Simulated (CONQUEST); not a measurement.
Crystal: Nb.

```
Nb
1.0
     2.99106    0.00000    0.00000
     0.00000    2.99106    0.00000
     0.00000    0.00000    4.23000
Nb
2
Direct
  0.00000 0.00000 0.00000
  0.50000 0.50000 0.50000
```

This isn't the form of Nb at room conditions, which is bcc.

- Program: CONQUEST 1.3
- Task: single point
- Functional: PBE
- Potentials or basis: PseudoDojo NC PBE, DZP, grid cutoff 120 Ha
- k mesh: 9 × 9 × 6
- Occupations: fermi-dirac, width 0.05 eV
- Spin: no spin polarisation

On this cell: pressure 0.8 GPa; largest force zero by symmetry; band gap on the k mesh none (metal or under the smearing width).

The same run follows on a disturbed copy (atoms of the box moved at random, drawn with an rms of 0.05 Å):

```
CELL_PARAMETERS angstrom
2.99106 0.00000 0.00000
0.00000 2.99106 0.00000
0.00000 0.00000 4.23000
ATOMIC_POSITIONS crystal
Nb 0.99307 0.99026 0.01039
Nb 0.51805 0.49897 0.49613
```

**Question.** What changes?

**Answer.** The energy (extrapolated to zero smearing) moves by +11.2 meV/atom; pressure 1.3 GPa; largest force 0.451 eV/Å; band gap on the k mesh none (metal or under the smearing width).

Forces on the atoms (eV/Å):
```
Nb   0.229  0.089 -0.378
Nb  -0.210 -0.080  0.372
```

Caveats: the basis of atomic orbitals isn't converged, which shifts pressures, moduli and gaps; the box holds several primitive cells, so bands are folded and the points are those of the box's own zone (some runs); the run breaks the cell's symmetry a little (some runs).

Time and hardware: of two timed runs behind this (PBE single point), the shorter needed 73 s of wall time and the longer 98 s, on one thread of Intel Xeon Platinum 8488C (Sapphire Rapids). Launch command: `Conquest`. The hosts were shared, so the times are rough.
